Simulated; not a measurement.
What does this script print? It uses the program's Python interface.

`plan_fesb2.py`:
```python
import dft as az

SETTINGS = {
    'cutoff': 550,
    'scf_tol': 1e-07,
    'kgrid': (4, 4, 7),
    'filling': 'cold',
    'xc': 'r2scan',
}

lattice = az.Lattice.of(
    [5.823, 0.0, 0.0],
    [0.0, 6.523, 0.0],
    [0.0, 0.0, 3.194],
)
sites = [
    ('Fe', [0.0, 0.0, 0.0], 4.5),
    ('Fe', [0.5, 0.5, 0.5], -4.5),
    ('Sb', [0.1882, 0.6437, 0.0], 0.0),
    ('Sb', [0.8118, 0.3563, 0.0], 0.0),
    ('Sb', [0.6882, 0.8563, 0.5], 0.0),
    ('Sb', [0.3118, 0.1437, 0.5], 0.0),
]
crystal = az.Crystal(lattice=lattice)
for symbol, position, moment in sites:
    crystal = crystal.atom(symbol, position, moment=moment or None)

model = (
    crystal.calculation()
    .basis(SETTINGS['cutoff'])
    .scf(tolerance=SETTINGS['scf_tol'])
    .spin(az.SpinTreatment.COLLINEAR)
    .kpoints(*SETTINGS['kgrid'])
    .occupations(SETTINGS['filling'], width=100 * az.meV)
    .functional(SETTINGS['xc'])
)
session = model.session()
print('features:', ', '.join(session.active_features))
print('SCF threshold (eV):', session.dr2_threshold)
planned = session.plan(dry_run=True)
told = planned.describe()
for name in ('ecut_ev', 'ecutrho_ev', 'n_bands', 'nominal_top_band', 'n_pw_range', 'fft_dense', 'fft_smooth', 'n_sym_ops', 'cell_volume_ang3'):
    print(f'{name:18s} {told[name]}')
print('irreducible k-points and weights')
for k, weight in zip(told.kpoints_frac, told.kweights):
    print(f'  {k[0]:8.4f} {k[1]:8.4f} {k[2]:8.4f}  {weight:.5f}')
```

```console
$ python plan_fesb2.py
DeckWarning: where an SCF of this run starts from atoms to list the orders of its open shells, Fe (site 0, from 0) starts with 4.00 μB on its 3d shell, in the place of the 4.50 μB that the deck gives [...]
DeckWarning: where an SCF of this run starts from atoms to list the orders of its open shells, Fe (site 1, from 0) starts with -4.00 μB on its 3d shell, in the place of the -4.50 μB that the deck [...]
features: FinerXcGrid, AnyPaw, Paw, Mgga, R2scan, FractionalOccupations, ColdSmearing, CollinearSpin
SCF threshold (eV): 1e-07
ecut_ev            550.0
ecutrho_ev         2200.0
n_bands            61
nominal_top_band   46
n_pw_range         [3528, 3582]
fft_dense          [45, 50, 25]
fft_smooth         [45, 50, 25]
n_sym_ops          4
cell_volume_ang3   121.319072226
irreducible k-points and weights
    0.0000   0.0000   0.0000  0.00893
    0.0000   0.0000   0.1429  0.01786
    0.0000   0.0000   0.2857  0.01786
    0.0000   0.0000   0.4286  0.01786
    0.0000   0.2500   0.0000  0.01786
    0.0000   0.2500   0.1429  0.03571
    0.0000   0.2500   0.2857  0.03571
    0.0000   0.2500   0.4286  0.03571
    0.0000  -0.5000   0.0000  0.00893
    0.0000  -0.5000   0.1429  0.01786
    0.0000  -0.5000   0.2857  0.01786
    0.0000  -0.5000   0.4286  0.01786
    0.2500   0.0000   0.0000  0.01786
    0.2500   0.0000   0.1429  0.03571
    0.2500   0.0000   0.2857  0.03571
    0.2500   0.0000   0.4286  0.03571
    0.2500   0.2500   0.0000  0.01786
    0.2500   0.2500   0.1429  0.03571
    0.2500   0.2500   0.2857  0.03571
    0.2500   0.2500   0.4286  0.03571
    0.2500  -0.5000   0.0000  0.01786
    0.2500  -0.5000   0.1429  0.03571
    0.2500  -0.5000   0.2857  0.03571
    0.2500  -0.5000   0.4286  0.03571
    0.2500  -0.2500   0.0000  0.01786
    0.2500  -0.2500   0.1429  0.03571
    0.2500  -0.2500   0.2857  0.03571
    0.2500  -0.2500   0.4286  0.03571
   -0.5000   0.0000   0.0000  0.00893
   -0.5000   0.0000   0.1429  0.01786
   -0.5000   0.0000   0.2857  0.01786
   -0.5000   0.0000   0.4286  0.01786
   -0.5000   0.2500   0.0000  0.01786
   -0.5000   0.2500   0.1429  0.03571
   -0.5000   0.2500   0.2857  0.03571
   -0.5000   0.2500   0.4286  0.03571
   -0.5000  -0.5000   0.0000  0.00893
   -0.5000  -0.5000   0.1429  0.01786
   -0.5000  -0.5000   0.2857  0.01786
   -0.5000  -0.5000   0.4286  0.01786
```
(Warnings from the package without file and line, shortened.)

Cost: the run behind this (6 atoms in its input) took 0.7 s (wall time) on one thread of Arm Neoverse V2. The host was shared, so the time is rough. The program was a development build.
